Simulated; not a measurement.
**RuPbO₃ (Pm-3m) at 2 levels of theory**

One geometry, relaxed with PBE; plane waves with PAW potentials, scalar-relativistic. Collinear spin, ending at 1.6 μB a primitive cell. Gaps are the least over mesh and band path; pressure is positive in compression.

```cif
data_structure
_symmetry_space_group_name_H-M 'Pm-3m'
_symmetry_Int_Tables_number 221
_cell_length_a 3.9846
_cell_length_b 3.9846
_cell_length_c 3.9846
_cell_angle_alpha 90.000
_cell_angle_beta 90.000
_cell_angle_gamma 90.000
_cell_volume 63.26
loop_
_atom_site_label
_atom_site_type_symbol
_atom_site_symmetry_multiplicity
_atom_site_Wyckoff_symbol
_atom_site_fract_x
_atom_site_fract_y
_atom_site_fract_z
_atom_site_occupancy
Ru1 Ru 1 a 0.00000 0.00000 0.00000 1
Pb1 Pb 1 b 0.50000 0.50000 0.50000 1
O1 O 3 d 0.00000 0.00000 0.50000 1
```

| level | cutoff (eV) | k mesh | gap (eV) | pressure (GPa) | largest moment (μB) |
| --- | --- | --- | --- | --- | --- |
| PBE | 420 | 10×10×10 | 0 | 0.0 | 0.84 |

Q: What comes out on the same cell with PBEsol?

A:
```json
{"level": "PBEsol", "cutoff (eV)": "420", "k mesh": "10×10×10", "gap (eV)": "0", "pressure (GPa)": "-7.5", "largest moment (μB)": "0.79"}
```

Spin-orbit coupling matters for the bands of heavy elements and is left out.

It was relaxed from a Materials Project cell.

Timing: 3 of the runs behind this (inputs of 5 atoms) took 1.9 to 2.4 min of wall time each, on one thread of Intel Xeon Platinum 8259CL (Skylake/Cascade Lake). Among them: PBEsol single point, 1.9 min; PBE cell relaxation, 2.4 min. The times give a sense of scale, and aren't a controlled comparison. The hosts were shared with other jobs. The program was a development build.
